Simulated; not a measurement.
# TiZn3 (Pm-3m): a run that goes wrong, beside a sound one

Two runs on TiZn3: the first has a flaw, the second is sound.

Everything below comes from runs of the program. Logs are shortened: lines on timing, memory, paths and dates and some standing lists are left out, and cuts for length are marked.

## Step 1: Starting point

It takes space group Pm-3m (No. 221, cubic). The conventional cell has a = 3.881 Å, b = 3.881 Å, c = 3.881 Å, α = 90.00°, β = 90.00°, γ = 90.00°. Zn (site symmetry 4/mmm) has 8 Zn at 2.74 Å and 4 Ti at 2.74 Å as nearest neighbours. Ti (site symmetry m-3m) has 12 Zn at 2.74 Å as nearest neighbours.

The cell comes from a database or a generator and needn't be the stable form of this composition.

## Step 2: A run with an altered input

Input file input.yaml:

```yaml
crystal:
  lattice:
    - [3.88083322, 0.0, 0.0]
    - [0.0, 3.88083322, 0.0]
    - [0.0, 0.0, 3.88083322]
  atoms:
    - { symbol: Zn, position: [0.5, 0.0, 0.5] }
    - { symbol: Zn, position: [0.5, 0.5, 0.0] }
    - { symbol: Zn, position: [0.0, 0.5, 0.5] }
    - { symbol: Ti, position: [0.0, 0.0, 0.0] }
hamiltonian:
  xc: lda
  pseudopotentials: { kind: paw }
kpoints:
  mp_grid: { grid: [7, 7, 7], kspacing: 0.3 }
scf:
  occupations: { method: fermi_dirac, width: 0.05 }
  max_iter: 60
output:
  forces: true
  stress: true
  eigenvalues: true
relax:
  f_tol: 0.01
  max_steps: 40
  cell: { stress_tol: 0.05 }
```

Potentials or basis: built-in PAW.

The run is started by

```bash
> dft run input.yaml --threads 2 --pin off --max-ram 5632MiB --backend cpu --events-out ev --progress --plain --runs-dir out
```

What it wrote:

```text
Error: invalid value for `kpoints.mp_grid.kspacing`: mutually exclusive with `grid` — set one or the other
```

Wall time 0.09 s (2 threads of Arm Neoverse V2, shared host); peak memory 0.086 GiB.

The program refused the input. The input was made wrong on purpose: a mesh with a zero or a mesh and a spacing (kpoints.mp_grid.kspacing = 0.3).

## Step 3: Relaxation of cell and atoms, LDA

Changes to input.yaml since step 2:

```diff
@@ -14,6 +14,5 @@
 kpoints:
-  mp_grid: { grid: [7, 7, 7], kspacing: 0.3 }
+  mp_grid: { grid: [7, 7, 7] }
 scf:
   occupations: { method: fermi_dirac, width: 0.05 }
-  max_iter: 60
 output:
@@ -22,2 +21,6 @@
   eigenvalues: true
+  write_density: true
+  write_potential: true
+  elf: true
+  volumetric_format: npy
 relax:
```

Potentials or basis: built-in PAW.

The run is started by

```bash
> dft run input.yaml --threads 2 --pin off --max-ram 5632MiB --backend cpu --events-out ev --progress --plain --runs-dir out
```

Run time: 6.6 s. Hardware: 2 threads of Arm Neoverse V2, shared host; peak memory 0.35 GiB.

It converged, with:

- Free energy: -12190.0057 eV
- Relaxed volume: 13.78 Å³/atom
- Relaxed cell: a = 3.806 Å, b = 3.806 Å, c = 3.806 Å, α = 90.00°, β = 90.00°, γ = 90.00°
- Space group after relaxing (to 0.05 Å): Pm-3m (No. 221)
- Energy gained by relaxing: 17.8 meV/atom
- Ionic steps: 6
- Pressure after relaxing: 0.0 GPa
- Band gap on the k mesh: none (metal or under the smearing width)

The path:
```
step  energy change (eV)  largest force (eV/Å)  volume (Å³)
   1              0.0000                0.0000        58.45
   2             -0.0722                0.0000        55.03
   3             -0.0722                0.0000        55.15
   4             -0.0711                0.0000        55.15
   5             -0.0711                0.0000        55.12
   6             -0.0711                0.0000        55.12
```

Final structure:
```
CELL_PARAMETERS angstrom
3.80580 0.00000 0.00000
0.00000 3.80580 0.00000
0.00000 0.00000 3.80580
ATOMIC_POSITIONS crystal
Zn 0.50000 0.00000 0.50000
Zn 0.50000 0.50000 0.00000
Zn 0.00000 0.50000 0.50000
Ti 0.00000 0.00000 0.00000
```

Levels at points of the mesh, in eV from the Fermi level:
```tsv
k point	band 21	band 22	band 23	band 24	band 25	band 26	band 27	band 28
(0.00, 0.00, 0.00)	-0.71	-0.71	0.23	0.23	0.23	1.70	1.70	1.70
```

Caveat: the plane-wave basis is chosen anew once the cell has moved, so the energies of steps on either side of that aren't comparable; the PAW data sets come from PBE, with cores solved anew for the run's functional, which leaves a small shift of forces and pressure.
